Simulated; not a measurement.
Relaxing an invented Ga2AsP structure

Theory: DFT PBE, scalar-relativistic, plane waves, PAW. Cutoff 420 eV, Gaussian smearing, Γ-centred meshes. Cell and atoms relax first on a coarse mesh and then on a finer one. In between, the cell is made exact in the group found at 0.06 Å. In metals the finer mesh still leaves noise of several meV/atom or more. The steps can't lower the symmetry of their start. No spin polarisation.

Recipe of this trial structure of Ga2AsP: random cell by space group and Wyckoff sites (Amm2, No. 38). The dimensions are guesses.

```
Ga P As
1.0
     4.91193    0.00000    0.00000
     0.00000    3.44189    2.54792
     0.00000   -3.44189    2.54792
Ga P As
2 1 1
Direct
  0.50000 0.70777 0.22479
  0.50000 0.22479 0.70777
  0.00000 0.35404 0.35404
  0.50000 0.13052 0.13052
```

The zero of energy is the elements' standard structures at the same level; no fitted shifts are applied. The references include black phosphorus.

Question: Which structure results?

Answer: The symmetry stays Amm2 (No. 38). The volume per atom shrinks by 4.1 %, from 21.5 to 20.7 Å³. The shortest distance goes from 1.97 Å (Ga–As) to 2.53 Å (As–P). The energy falls by about 1.6 eV/atom (the start's value is from the coarse mesh). The end is written in a standard setting, so origin, axes and order of atoms can differ from the start's. Conventional cell: a = 3.438 Å, b = 8.693 Å, c = 5.531 Å. Ga is surrounded by 2 P at 2.62 Å, 2 As at 2.80–2.92 Å, 3 Ga at 3.03–3.12 Å, 2 Ga at 3.44 Å and 1 As at 3.44 Å; around P lie 2 As at 2.53 Å and 4 Ga at 2.62 Å; around As lie 2 P at 2.53 Å and 4 Ga at 2.80–2.92 Å.

```cif
data_structure
_symmetry_space_group_name_H-M 'P 1'
_symmetry_Int_Tables_number 1
_cell_length_a 3.4382
_cell_length_b 5.1517
_cell_length_c 5.1517
_cell_angle_alpha 115.062
_cell_angle_beta 90.000
_cell_angle_gamma 90.000
_cell_volume 82.66
loop_
_atom_site_label
_atom_site_type_symbol
_atom_site_fract_x
_atom_site_fract_y
_atom_site_fract_z
_atom_site_occupancy
Ga1 Ga 0.50000 0.72700 0.36830 1
Ga2 Ga 0.50000 0.36830 0.72700 1
P1 P 0.00000 0.32881 0.32881 1
As1 As 0.50000 0.99302 0.99302 1
```

Question: Give its energy and gap.

Answer: The formation energy is +0.17 eV/atom. The gap on the 12×10×10 mesh of the 4-atom cell is 0 eV (a metal).

It can't be a ground state, since the elements alone are lower.

The last run used Gaussian smearing of 0.10 eV. The reference forms of As and P are held partly by dispersion forces, which this level lacks. Symmetry constrained the relaxation, so the result can be a saddle point. In all, the 3 runs took 10 min on 1 thread of Intel(R) Xeon(R) Platinum 8259CL CPU @ 2.50GHz (Skylake/Cascade Lake), on a shared host. Another cell of Ga2AsP relaxed alike, in R3m (a Materials Project cell), lies 0.55 eV/atom lower, so this cell isn't the stable form at this level.
